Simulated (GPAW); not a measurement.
## MnRh: changing the Hubbard U on Mn d

```cif
data_structure
_symmetry_space_group_name_H-M 'P 1'
_symmetry_Int_Tables_number 1
_cell_length_a 3.0440
_cell_length_b 3.0440
_cell_length_c 3.0440
_cell_angle_alpha 90.000
_cell_angle_beta 90.000
_cell_angle_gamma 90.000
_cell_volume 28.21
loop_
_atom_site_label
_atom_site_type_symbol
_atom_site_fract_x
_atom_site_fract_y
_atom_site_fract_z
_atom_site_occupancy
Rh1 Rh 0.50000 0.50000 0.50000 1
Mn1 Mn 0.00000 0.00000 0.00000 1
```

Kept alike: task band structure; functional PBEsol; k mesh 9 × 9 × 9; occupations fermi-dirac, width 0.05 eV; collinear spin, ferromagnetic start. Program: GPAW, PAW data sets generated for this functional, cutoff 600 eV. The mesh is that of the run's cell of 2 atoms. No spin-orbit coupling.

| Hubbard U on Mn d, U (eV) | pressure (GPa) | largest site moment (μB) |
| --- | --- | --- |
| 0 | -8.65 | 3.39 |
| 1 | -5.35 | 3.62 |
| 2 | -1.23 | 3.84 |
| 3 | 3.26 | 4.04 |
| 4 | 7.13 | 4.18 |
| 6 | 12.66 | 4.37 |
| 8 | 16.10 | 4.47 |

Pressure is positive in compression; the values hold the error of the finite cutoff, so their zero can differ a little from the energy's minimum. For a metal such a mesh leaves the last digits unconverged. How U acts hangs on the program's projectors. The runs hold the magnetic state that their start led to, which needn't be the lowest. Site moments count inside each atom's sphere or projector.

Task: What does the Hubbard U on Mn d change here?

Result: The pressure rises from -8.65 to 16.10 GPa between 0 and 8 eV. U localises the shell and weakens its bonds, so the cell pushes outwards. The largest site moment rises from 3.39 to 4.47 μB between 0 and 8 eV. U favours whole occupations of the shell, which as a rule raises the local moment.

Pressure and moment rise together in every row, as expected from a magnetovolume effect. A larger exchange splitting moves Mn d electrons from minority states, which help bind Mn to Rh, into majority states that are more antibonding, so the lattice favours a larger volume. At fixed cell, however, this can't be separated from the direct contribution of the U term to the pressure. The moment gains less and less per eV of U, probably because the majority d shell is nearly full and hybridisation with Rh d states leaves ever less minority weight to remove. The pressure also flattens at large U, though its steepest rise comes between 2 and 3 eV.

The change of sign in that same interval means that the chosen cell is close to equilibrium there for this magnetic state. It doesn't single out a physically correct U, since an error of the functional in the volume could be offset by the added repulsion. Ordered MnRh is known as an antiferromagnet, and a different spin alignment would probably shift the crossing.

Wall times with 2 atoms in the input: PBEsol+U band structure (6 runs), 73 to 96 s each; PBEsol band structure, 85 s. They ran on one thread of Intel Xeon Platinum 8488C (Sapphire Rapids). The times give a sense of scale, and aren't a controlled comparison. The hosts were shared, so the times are rough.
